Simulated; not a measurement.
Input, command and steps of a relaxation.

```yaml
crystal:
  lattice:
    - [3.8996722729, 2.2514768365, 2.6542300613]
    - [-3.8996722729, 2.2514768365, 2.6542300613]
    - [0.0, -4.5029536731, 2.6542300613]
  atoms:
    - { symbol: Cs, position: [0.5, 0.5, 0.5] }
    - { symbol: Br, position: [0.0, 0.0, 0.0] }
    - { symbol: F, position: [0.0778, 0.8089, 0.7042] }
    - { symbol: F, position: [0.7042, 0.0778, 0.8089] }
    - { symbol: F, position: [0.8089, 0.7042, 0.0778] }
    - { symbol: F, position: [0.9222, 0.1911, 0.2958] }
    - { symbol: F, position: [0.2958, 0.9222, 0.1911] }
    - { symbol: F, position: [0.1911, 0.2958, 0.9222] }
basis:
  ecutwfc: 420
kpoints:
  mp_grid: { grid: [6, 6, 6] }
hamiltonian:
  xc: lda
scf:
  occupations: { method: gaussian, width: 0.02 }
output:
  forces: true
  stress: true
  eigenvalues: true
relax:
  adjacent_minimum: "off"
  f_tol: 0.01
  max_steps: 40
```

```bash
dft run input.yaml --threads 2 --pin off --max-ram 5120MiB --backend cpu --events-out ev --progress --plain --runs-dir out
```

Level of theory: DFT LDA, scalar-relativistic, plane waves, PAW.

Of 5 frames 5 are shown, positions in Å and forces in eV/Å; the SCF threshold varies from step to step.

```xyz
8
Lattice="3.8997 2.2515 2.6542 -3.8997 2.2515 2.6542 0.0000 -4.5030 2.6542" Properties=species:S:1:pos:R:3:forces:R:3 pbc="T T T" step=1 free_energy_over_end_meV_per_atom=2.95
Cs    0.0000    0.0000    3.9813    0.0000    0.0000    0.0000
Br    0.0000    0.0000    0.0000    0.0000    0.0000    0.0000
F    -2.8510   -1.1746    4.2226    0.2272    0.2073   -0.2396
F     2.4428   -1.8818    4.2226   -0.2931    0.0931   -0.2396
F     0.4083    3.0564    4.2226    0.0660   -0.3004   -0.2396
F     2.8510    1.1746    3.7401   -0.2272   -0.2073    0.2396
F    -2.4428    1.8818    3.7401    0.2931   -0.0931    0.2396
F    -0.4083   -3.0564    3.7401   -0.0660    0.3004    0.2396
8
Lattice="3.8997 2.2515 2.6542 -3.8997 2.2515 2.6542 0.0000 -4.5030 2.6542" Properties=species:S:1:pos:R:3:forces:R:3 pbc="T T T" step=2 free_energy_over_end_meV_per_atom=0.67
Cs    0.0000    0.0000    3.9813    0.0000    0.0000    0.0000
Br    0.0000    0.0000    0.0000    0.0000    0.0000    0.0000
F    -2.8345   -1.1818    4.2139    0.0881    0.0700   -0.0892
F     2.4407   -1.8639    4.2139   -0.1047    0.0413   -0.0892
F     0.3938    3.0456    4.2139    0.0165   -0.1113   -0.0892
F     2.8345    1.1818    3.7488   -0.0881   -0.0700    0.0892
F    -2.4407    1.8639    3.7488    0.1047   -0.0413    0.0892
F    -0.3938   -3.0456    3.7488   -0.0165    0.1113    0.0892
8
Lattice="3.8997 2.2515 2.6542 -3.8997 2.2515 2.6542 0.0000 -4.5030 2.6542" Properties=species:S:1:pos:R:3:forces:R:3 pbc="T T T" step=3 free_energy_over_end_meV_per_atom=0.13
Cs    0.0000    0.0000    3.9813    0.0000    0.0000    0.0000
Br    0.0000    0.0000    0.0000    0.0000    0.0000    0.0000
F    -2.8117   -1.1993    4.2076   -0.0051   -0.0144    0.0090
F     2.4445   -1.8353    4.2076    0.0150    0.0028    0.0090
F     0.3672    3.0346    4.2076   -0.0099    0.0116    0.0090
F     2.8117    1.1993    3.7551    0.0051    0.0144   -0.0090
F    -2.4445    1.8353    3.7551   -0.0150   -0.0028   -0.0090
F    -0.3672   -3.0346    3.7551    0.0099   -0.0116   -0.0090
8
Lattice="3.8997 2.2515 2.6542 -3.8997 2.2515 2.6542 0.0000 -4.5030 2.6542" Properties=species:S:1:pos:R:3:forces:R:3 pbc="T T T" step=4 free_energy_over_end_meV_per_atom=0.03
Cs    0.0000    0.0000    3.9813    0.0000    0.0000    0.0000
Br    0.0000    0.0000    0.0000    0.0000    0.0000    0.0000
F    -2.7958   -1.2172    4.2079    0.0018   -0.0030   -0.0010
F     2.4521   -1.8126    4.2079    0.0017    0.0030   -0.0010
F     0.3438    3.0299    4.2079   -0.0035   -0.0001   -0.0010
F     2.7958    1.2172    3.7548   -0.0018    0.0030    0.0010
F    -2.4521    1.8126    3.7548   -0.0017   -0.0030    0.0010
F    -0.3438   -3.0299    3.7548    0.0035    0.0001    0.0010
8
Lattice="3.8997 2.2515 2.6542 -3.8997 2.2515 2.6542 0.0000 -4.5030 2.6542" Properties=species:S:1:pos:R:3:forces:R:3 pbc="T T T" step=5 free_energy_over_end_meV_per_atom=0.00
Cs    0.0000    0.0000    3.9813    0.0000    0.0000    0.0000
Br    0.0000    0.0000    0.0000    0.0000    0.0000    0.0000
F    -2.7804   -1.2347    4.2073   -0.0015   -0.0020    0.0018
F     2.4595   -1.7906    4.2073    0.0025   -0.0003    0.0018
F     0.3210    3.0253    4.2073   -0.0010    0.0023    0.0018
F     2.7804    1.2347    3.7554    0.0015    0.0020   -0.0018
F    -2.4595    1.7906    3.7554   -0.0025    0.0003   -0.0018
F    -0.3210   -3.0253    3.7554    0.0010   -0.0023   -0.0018
```

The run took 31 s on 2 threads of Arm Neoverse V1, on a shared host, peak memory 0.47 GiB.